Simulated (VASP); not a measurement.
# MoP2 (Cmc2_1) in VASP: a series of runs, part 2 of 2

VASP 6.6.1.

## 3. Wannier functions by SCDM, PBE

Input file POSCAR:

```
MoP2
1.0
    1.5816962839     -5.5984783355      0.0000000000
    1.5816962839      5.5984783355      0.0000000000
    0.0000000000      0.0000000000      4.9944228700
Mo P
2 4
Direct
    0.0935250400      0.9064749600      0.9990660400
    0.9064749600      0.0935250400      0.4990660400
    0.7003533300      0.2996466700      0.6957075300
    0.2996466700      0.7003533300      0.1957075300
    0.4308797000      0.5691203000      0.8802274400
    0.5691203000      0.4308797000      0.3802274400
```

Input file INCAR.step1:

```
SYSTEM = MoP2
ALGO = Normal
EDIFF = 1E-6
ENCUT = 520
GGA = PE
ISIF = 2
ISMEAR = 0
LASPH = .TRUE.
LCHARG = .TRUE.
LREAL = .FALSE.
LWAVE = .TRUE.
NELM = 100
PREC = Accurate
SIGMA = 0.02
```

Input file INCAR.step2:

```
SYSTEM = MoP2
ALGO = Normal
EDIFF = 1E-6
ENCUT = 520
GGA = PE
ICHARG = 11
ISIF = 2
ISMEAR = 0
ISTART = 1
ISYM = -1
LASPH = .TRUE.
LCHARG = .FALSE.
LREAL = .FALSE.
LSCDM = .TRUE.
LWAVE = .FALSE.
NELM = 100
NUM_WANN = 24
PREC = Accurate
SIGMA = 0.02
```

Input file KPOINTS:

```
k-points
0
G
  5 5 3
  0 0 0
```

Input file KPOINTS_OPT:

```
path GXSRAZGYX1A1TY,ZT
12
line-mode
reciprocal
 0.0000000000  0.0000000000  0.0000000000  G
 0.2699547455  0.2699547455  0.0000000000  X

 0.2699547455  0.2699547455  0.0000000000  X
 0.0000000000  0.5000000000  0.0000000000  S

 0.0000000000  0.5000000000  0.0000000000  S
 0.0000000000  0.5000000000  0.5000000000  R

 0.0000000000  0.5000000000  0.5000000000  R
 0.2699547455  0.2699547455  0.5000000000  A

 0.2699547455  0.2699547455  0.5000000000  A
 0.0000000000  0.0000000000  0.5000000000  Z

 0.0000000000  0.0000000000  0.5000000000  Z
 0.0000000000  0.0000000000  0.0000000000  G

 0.0000000000  0.0000000000  0.0000000000  G
-0.5000000000  0.5000000000  0.0000000000  Y

-0.5000000000  0.5000000000  0.0000000000  Y
-0.2699547455  0.7300452545  0.0000000000  X1

-0.2699547455  0.7300452545  0.0000000000  X1
-0.2699547455  0.7300452545  0.5000000000  A1

-0.2699547455  0.7300452545  0.5000000000  A1
-0.5000000000  0.5000000000  0.5000000000  T

-0.5000000000  0.5000000000  0.5000000000  T
-0.5000000000  0.5000000000  0.0000000000  Y

 0.0000000000  0.0000000000  0.5000000000  Z
-0.5000000000  0.5000000000  0.5000000000  T
```

Input file KPOINTS_WAN:

```
path GXSRAZGYX1A1TY,ZT
12
line-mode
reciprocal
 0.0000000000  0.0000000000  0.0000000000  G
 0.2699547455  0.2699547455  0.0000000000  X

 0.2699547455  0.2699547455  0.0000000000  X
 0.0000000000  0.5000000000  0.0000000000  S

 0.0000000000  0.5000000000  0.0000000000  S
 0.0000000000  0.5000000000  0.5000000000  R

 0.0000000000  0.5000000000  0.5000000000  R
 0.2699547455  0.2699547455  0.5000000000  A

 0.2699547455  0.2699547455  0.5000000000  A
 0.0000000000  0.0000000000  0.5000000000  Z

 0.0000000000  0.0000000000  0.5000000000  Z
 0.0000000000  0.0000000000  0.0000000000  G

 0.0000000000  0.0000000000  0.0000000000  G
-0.5000000000  0.5000000000  0.0000000000  Y

-0.5000000000  0.5000000000  0.0000000000  Y
-0.2699547455  0.7300452545  0.0000000000  X1

-0.2699547455  0.7300452545  0.0000000000  X1
-0.2699547455  0.7300452545  0.5000000000  A1

-0.2699547455  0.7300452545  0.5000000000  A1
-0.5000000000  0.5000000000  0.5000000000  T

-0.5000000000  0.5000000000  0.5000000000  T
-0.5000000000  0.5000000000  0.0000000000  Y

 0.0000000000  0.0000000000  0.5000000000  Z
-0.5000000000  0.5000000000  0.5000000000  T
```

Potentials or basis: VASP PAW PBE potentials, release 64 (Mo_sv, P).

The run is started by

```console
$ cat potpaw_PBE.64/Mo_sv/POTCAR potpaw_PBE.64/P/POTCAR > POTCAR
$ cp INCAR.step1 INCAR
$ mpirun -np 1 vasp_std > vasp.out
$ cp INCAR.step2 INCAR
$ mpirun -np 1 vasp_std > vasp.out
```

OUTCAR:

```text
SYSTEM = MoP2
   EDIFF = 1E-6
   ENCUT = 520
   GGA = PE
   ICHARG = 11
   ISIF = 2
   ISMEAR = 0
   ISTART = 1
   ISYM = -1
   LASPH = .TRUE.
   LREAL = .FALSE.
   NELM = 100
   PREC = Accurate

 ion  position               nearest neighbor table
   1  0.094  0.906  0.999-   5 2.48   5 2.48   6 2.49   6 2.49   3 2.50   3 2.50   4 2.51   2 3.26
                             2 3.26
   2  0.906  0.094  0.499-   6 2.48   6 2.48   5 2.49   5 2.49   4 2.50   4 2.50   3 2.51   1 3.26
                             1 3.26
   3  0.700  0.300  0.696-   6 2.15   1 2.50   1 2.50   2 2.51
   4  0.300  0.700  0.196-   5 2.15   2 2.50   2 2.50   1 2.51
   5  0.431  0.569  0.880-   4 2.15   1 2.48   1 2.48   2 2.49   2 2.49   6 2.94   6 2.94
   6  0.569  0.431  0.380-   3 2.15   2 2.48   2 2.48   1 2.49   1 2.49   5 2.94   5 2.94

IMPORTANT INFORMATION: All symmetrisations will be switched off!
NOSYMM: (Re-)initialisation of all symmetry stuff for point group C_1.

----------------------------------------------------------------------------------------

                                     Primitive cell

  volume of cell :      88.4522

  direct lattice vectors                    reciprocal lattice vectors
[... 152 lines left out ...]
  band No.  band energies     occupation
      1     -50.3238      2.00000
      2     -50.3094      2.00000
      3     -24.4943      2.00000
      4     -24.4930      2.00000
      5     -24.4734      2.00000
      6     -24.4362      2.00000
[... 733 lines left out ...]
     27      12.9621      0.00000
     28      13.1147      0.00000

 [... further k-points ...]

------------------------ aborting loop because EDIFF is reached ----------------------------------------

  FORCE on cell =-STRESS in cart. coord.  units (eV):
  Direction    XX          YY          ZZ          XY          YZ          ZX
  --------------------------------------------------------------------------------------
  -------------------------------------------------------------------------------------
  Total        0.7124248      1.0502284      0.4894276      0.0000008      0.0000374     -0.0000126
  in kB       12.9045001     19.0233042      8.8652421      0.0000149      0.0006782     -0.0002286
  external PRESSURE =      13.5976821 kB  Pullay stress =       0.0000000 kB

 VOLUME and BASIS-vectors are now :
 -----------------------------------------------------------------------------
  energy-cutoff  :      520.00
  volume of cell :       88.45
      direct lattice vectors                 reciprocal lattice vectors
     1.581696284 -5.598478336  0.000000000     0.316116315 -0.089309982  0.000000000
     1.581696284  5.598478336  0.000000000     0.316116315  0.089309982  0.000000000
     0.000000000  0.000000000  4.994422870     0.000000000  0.000000000  0.200223334

 POSITION                                       TOTAL-FORCE (eV/Angst)
 -----------------------------------------------------------------------------------
      1.58170      4.55128      4.98976        -0.000014      0.040780     -0.028207
      1.58170     -4.55128      2.49255         0.000004     -0.040785     -0.028237
      1.58170     -2.24335      3.47466         0.000008     -0.296502      0.108232
      1.58170      2.24335      0.97745        -0.000001      0.296518      0.108261
      1.58170      0.77394      4.39623        -0.000001     -0.008780     -0.080032
      1.58170     -0.77394      1.89902         0.000003      0.008769     -0.080017
 -----------------------------------------------------------------------------------
    total drift:                                0.000004      0.000002      0.000462

  FREE ENERGIE OF THE ION-ELECTRON SYSTEM (eV)
  ---------------------------------------------------
  free  energy   TOTEN  =       -46.6156087081 eV

  energy  without entropy=      -46.6143575335  energy(sigma->0) =      -46.61498312
```

OUTCAR.step1:

```text
SYSTEM = MoP2
   EDIFF = 1E-6
   ENCUT = 520
   GGA = PE
   ISIF = 2
   ISMEAR = 0
[... 793 lines left out ...]
      1.58170     -2.24335      3.47466         0.000000     -0.295275      0.105377
      1.58170      2.24335      0.97745         0.000000      0.295275      0.105377
      1.58170      0.77394      4.39623         0.000000     -0.007140     -0.077935
      1.58170     -0.77394      1.89902         0.000000      0.007140     -0.077935
 -----------------------------------------------------------------------------------
    total drift:                               -0.000000     -0.000000      0.000528

  FREE ENERGIE OF THE ION-ELECTRON SYSTEM (eV)
  ---------------------------------------------------
  free  energy   TOTEN  =       -46.6134045604 eV

  energy  without entropy=      -46.6121319521  energy(sigma->0) =      -46.61276826
```

It took 6.3 min on 1 thread of Intel Xeon Platinum 8375C at 2.90GHz (Ice Lake), shared host; peak memory 0.41 GiB.

What came out:

```
Band gap along the path : none (metal or under the smearing width)
```

Levels at the corners of the path, in eV from the Fermi level:
```csv
point,band 21,band 22,band 23,band 24,band 25,band 26,band 27,band 28
Γ,-2.10,-1.51,-1.15,-0.99,0.25,0.95,1.19,1.74
X,-2.78,-2.15,-1.77,0.01,1.47,1.52,2.14,2.20
X,-2.78,-2.15,-1.77,0.01,1.47,1.52,2.14,2.20
S,-2.70,-2.44,-1.50,0.10,1.02,1.76,2.02,2.56
S,-2.70,-2.44,-1.50,0.10,1.02,1.76,2.02,2.51
R,-3.07,-3.07,-1.01,-1.01,1.26,1.26,2.08,2.08
R,-3.07,-3.07,-1.01,-1.01,1.26,1.26,2.08,2.08
A,-2.99,-2.99,-1.14,-1.14,1.76,1.76,2.00,2.00
A,-2.99,-2.99,-1.14,-1.14,1.76,1.76,2.00,2.00
Z,-1.14,-1.14,-0.38,-0.38,0.89,0.89,2.05,2.05
Z,-1.14,-1.14,-0.38,-0.38,0.89,0.89,2.05,2.05
Γ,-2.10,-1.51,-1.15,-0.99,0.25,0.95,1.19,1.74
Γ,-2.10,-1.51,-1.15,-0.99,0.25,0.95,1.19,1.74
Y,-1.65,-1.23,-1.21,-0.72,-0.36,0.50,0.95,2.02
Y,-1.65,-1.23,-1.21,-0.72,-0.36,0.50,0.95,2.02
X1,-2.78,-2.15,-1.77,0.01,1.47,1.52,2.14,2.20
X1,-2.78,-2.15,-1.77,0.01,1.47,1.52,2.14,2.20
A1,-2.99,-2.99,-1.14,-1.14,1.76,1.76,2.00,2.00
A1,-2.99,-2.99,-1.14,-1.14,1.76,1.76,2.00,2.00
T,-1.60,-1.60,-1.13,-1.13,1.07,1.07,2.44,2.45
T,-1.60,-1.60,-1.13,-1.13,1.07,1.07,2.44,2.45
Y,-1.65,-1.23,-1.21,-0.72,-0.36,0.50,0.95,2.07
Z,-1.14,-1.14,-0.38,-0.38,0.89,0.89,2.05,2.05
T,-1.60,-1.60,-1.13,-1.13,1.07,1.07,2.44,2.45
```

Caveat: the k mesh is coarse (spacing up to 0.42 Å⁻¹), so the values aren't converged.
